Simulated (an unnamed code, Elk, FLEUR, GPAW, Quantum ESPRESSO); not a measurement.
BaZrO3: programs and potentials compared

```xyz
5
Lattice="4.1913 0.0000 0.0000 0.0000 4.1913 0.0000 0.0000 0.0000 4.1913" Properties=species:S:1:pos:R:3 pbc="T T T"
Ba    0.0000    0.0000    0.0000
Zr    2.0957    2.0957    2.0957
O     2.0957    2.0957    0.0000
O     2.0957    0.0000    2.0957
O     0.0000    2.0957    2.0957
```

Alike in all runs: task band structure; functional LDA; k mesh 6 × 6 × 6; occupations fermi-dirac, width 0.05 eV; no spin polarisation; no spin-orbit coupling. LDA stands for any of its common fits. Pressure is positive in compression and, in plane waves, holds the error of the finite cutoff. Gaps are the smaller of the mesh's and the band path's.

| program and potentials | plane-wave cutoff (eV) | notes | band gap (eV) | pressure (GPa) |
| --- | --- | --- | --- | --- |
| Elk, all-electron APW+lo | - | - | 3.12 | - |
| FLEUR, all-electron, FLAPW | - | - | 3.13 | - |
| Quantum ESPRESSO, GBRV 1.5 LDA | 612 | - | 3.12 | -4.54 |
| unnamed code, all-electron LAPW, scalar-relativistic | - | - | 3.13 | -5.13 |
| GPAW, the program's PAW data sets (release 1.2.1) made for this functional | 800 | - | 3.09 | -5.94 |

The band gap spans 3.09 (GPAW, the program's PAW data sets (release 1.2.1) made for this functional) to 3.13 eV (FLEUR, all-electron, FLAPW), with all-electron results at 3.12 to 3.13. The pressure spans -5.94 (GPAW, the program's PAW data sets (release 1.2.1) made for this functional) to -4.54 GPa (Quantum ESPRESSO, GBRV 1.5 LDA), with all-electron results at -5.13.

The functional is the same throughout but for its coding, so the spread measures potentials, basis and numerics; runs on potential files found faulty are left out.

Wall-clock times with 5 atoms in the input: LDA band structure in the unnamed code, 49 s on 4 threads. The hosts were shared, and the unnamed code was a development build. The version of Quantum ESPRESSO was 7.5.
